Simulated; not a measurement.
## Varying the input for CdAu$_{3}$

The reference input for the program (plane-wave DFT with PAW):

```yaml
crystal:
  lattice:
    - [-2.09973422, 2.09973422, 4.10805551]
    - [2.09973422, -2.09973422, 4.10805551]
    - [2.09973422, 2.09973422, -4.10805551]
  atoms:
    - { symbol: Cd, position: [0.0, 0.0, 0.0] }
    - { symbol: Au, position: [0.75, 0.25, 0.5] }
    - { symbol: Au, position: [0.25, 0.75, 0.5] }
    - { symbol: Au, position: [0.5, 0.5, 0.0] }
basis:
  ecutwfc: 420
kpoints:
  mp_grid: { grid: [6, 6, 6] }
hamiltonian:
  xc: pbe
scf:
  occupations: { method: gaussian, width: 0.1 }
output:
  forces: true
  stress: true
  eigenvalues: true
```

Command:

```bash
dft run input.yaml --threads 1 --pin off --max-ram 1331MiB --backend cpu --events-out ev --progress --plain --runs-dir out
```

The run converges in 6 SCF iterations on 30 irreducible k-points: pressure 3.04 GPa, no gap.

These settings were drawn at random to show what each does; none of the numbers is a converged property of the crystal. Each trial's input is given as a difference from the reference's; energies are extrapolated to zero smearing where there is one, and pressure is positive in compression.

**Question.** Trial 1:

```diff
 basis:
-  ecutwfc: 420
+  ecutwfc: "38 Ry"
```

What happens?

**Answer.** The run converges in 6 SCF iterations on 30 irreducible k-points: energy 1.41 meV per atom below the reference, pressure 3.04 GPa, no gap.

**Question.** Trial 2:

```diff
 kpoints:
-  mp_grid: { grid: [6, 6, 6] }
+  mp_grid: { grid: [4, 1, 5] }
 scf:
+  n_extra_bands: 12
+accuracy: low
```

How does this run end?

**Answer.** The run converges in 7 SCF iterations on 11 irreducible k-points: energy 312 meV per atom above the reference, pressure 3.66 GPa, largest force 0.199 eV/Å, no gap. It warns that the mesh lowers the symmetry.

**Question.** Trial 3:

```diff
 kpoints:
-  mp_grid: { grid: [6, 6, 6] }
+  mp_grid: { grid: [4, 4, 4] }
 scf:
-  occupations: { method: gaussian, width: 0.1 }
+  occupations: { method: gaussian, width: 0.2 }
```

How does this run end?

**Answer.** The run converges in 6 SCF iterations on 13 irreducible k-points: energy 20.1 meV per atom above the reference, pressure 3.30 GPa, no gap.

**Question.** Trial 4:

```diff
 basis:
-  ecutwfc: 420
+  ecutwfc: 180
+  xc_grid: 4
 hamiltonian:
+  hubbard:
+    sites: [{ species: Au, l: d, u: 6.6, j: 0.37 }]
+    projectors: atomic
```

What does the program give?

**Answer.** The run converges in 8 SCF iterations on 30 irreducible k-points: pressure -10.71 GPa (unreliable at so low a cutoff), no gap. It warns that the cutoff lies under the recommended one, 420 eV for these potentials; that the count of filled bands differs between k-points. Under a U the state reached may not be the lowest.

**Question.** Trial 5:

```diff
 hamiltonian:
+  dispersion: none
```

What happens?

**Answer.** The run converges in 6 SCF iterations on 30 irreducible k-points: pressure 3.04 GPa, no gap.

Wall times with 4 atoms in the input: PBE+U single point, 8.4 s; PBE single point (5 runs), 9.2 to 28 s each. They ran on one thread (processor not recorded). This isn't a like-for-like benchmark. The program was a development build.
